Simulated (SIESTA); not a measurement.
Te2Pd (Merenskyite) under changes of volume

One of the cells (24.593 Å³/atom); the others are scaled copies at fixed shape and fractional positions:

```xyz
3
Lattice="4.0632 0.0000 0.0000 -2.0316 3.5189 0.0000 0.0000 0.0000 5.1601" Properties=species:S:1:pos:R:3 pbc="T T T"
Te    2.0316    1.1730    3.8701
Te    0.0000    2.3459    1.2900
Pd    0.0000    0.0000    0.0000
```

* Program: SIESTA 5.4.2
* Functional: PBEsol
* Potentials or basis: PseudoDojo 0.4 standard (PBEsol files)
* Basis: DZP (energy shift 0.003 Ry; two zetas on semicore shells)
* Grid cutoff: 800 Ry
* Energy shift: 0.003 Ry
* k mesh: 8 × 8 × 5
* Occupations: fermi-dirac, width 0.05 eV
* Spin: no spin polarisation

```tsv
volume (Å³/atom)	energy over the lowest point (meV/atom)	pressure (GPa)	largest force (eV/Å)
22.664	99.14	13.3	1.935
23.147	64.03	10.1	1.646
23.629	?	?	?
24.593	6.17	3.0	0.948
25.075	0.52	1.0	0.745
25.558	0.00	-0.6	0.572
```

What does the run at 23.629 Å³/atom give?

Energy over the lowest point 37.58 meV/atom; pressure 7.5 GPa; largest force 1.397 eV/Å.

Worked out: A Birch-Murnaghan fit of order 3 (a polynomial in V^(-2/3)) to the other rows has its minimum at 25.34 Å³/atom with B0 = V·E''(V) = 92 GPa and B' = 4.4 at fixed shape and positions, which overstates the stiffness. It gives 37.38 meV/atom at 23.629 Å³/atom, against the run's 37.58, and -dE/dV = 7.5 GPa, against 7.5.

Energies are extrapolated to zero smearing.

Caveats: the cell's inner coordinates are idealised or old, which leaves forces on the atoms; the basis of atomic orbitals isn't converged, which shifts pressures, moduli and gaps.

Cost: 6 timed runs behind this (PBEsol single point; inputs of 3 atoms) needed 57 to 68 s of wall time each (median 60 s), on one thread of Intel Xeon Platinum 8488C (Sapphire Rapids). Launch command of the longest: `siesta Te2Pd.fdf > Te2Pd.out 2>&1`. The hosts were shared with other jobs, which can slow a run.
